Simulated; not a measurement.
A plane-wave DFT run (scalar-relativistic PAW potentials unless the input names others): input and command.

```yaml
crystal:
  lattice:
    - [-4.04796, 4.04796, 0.0]
    - [-4.04796, 0.0, 4.04796]
    - [0.0, 4.04796, 4.04796]
  atoms:
    - { symbol: Al, position: [0.0, 0.0, 0.0] }
    - { symbol: Al, position: [0.5, 0.0, 0.0] }
    - { symbol: Al, position: [0.0, 0.5, 0.0] }
    - { symbol: Al, position: [0.0, 0.0, 0.5] }
    - { symbol: Al, position: [0.5, 0.5, 0.0] }
    - { symbol: Al, position: [0.5, 0.0, 0.5] }
    - { symbol: Al, position: [0.0, 0.5, 0.5] }
    - { symbol: Al, position: [0.5, 0.5, 0.5] }
basis:
  ecutwfc: 420
kpoints:
  mp_grid: { grid: [10, 10, 10] }
hamiltonian:
  xc: pbesol
  pseudopotentials: { kind: nc }
scf:
  occupations: { method: gaussian, width: 0.15 }
  max_iter: 60
output:
  forces: true
  eigenvalues: true
  stress: true
magnetization:
  spin_polarized: true
  spin_orbit: true
```

```bash
dft run input.yaml --threads 2 --pin off --max-ram 5120MiB --backend cpu --events-out ev --progress --plain --runs-dir out
```

What will the program do with this input?

The program refuses it, because of spin-orbit coupling on scalar files and without noncollinear: true (magnetization: not typed → {"spin_polarized": true, "spin_orbit": true}; hamiltonian.pseudopotentials: not typed → {"kind": "nc"}). Without those keys it is accepted.

Abridged log:
```
Error: 2 input errors — fix all and re-run
  1. inconsistent input (magnetization.spin_orbit, magnetization.noncollinear): true requires noncollinear: true — spin–orbit coupling acts on 2-spinor wavefunctions; set both flags
  2. inconsistent input (magnetization.spin_orbit, hamiltonian.pseudopotentials.kind): true requires a fully-relativistic hamiltonian.pseudopotentials.kind (nc_fr or paw_fr), or kind: all_electron without datasets and paw, which then solves Dirac's equation on LAPW. paw_fr resolves this project's PAW files (source: dft) by j as it reads them
```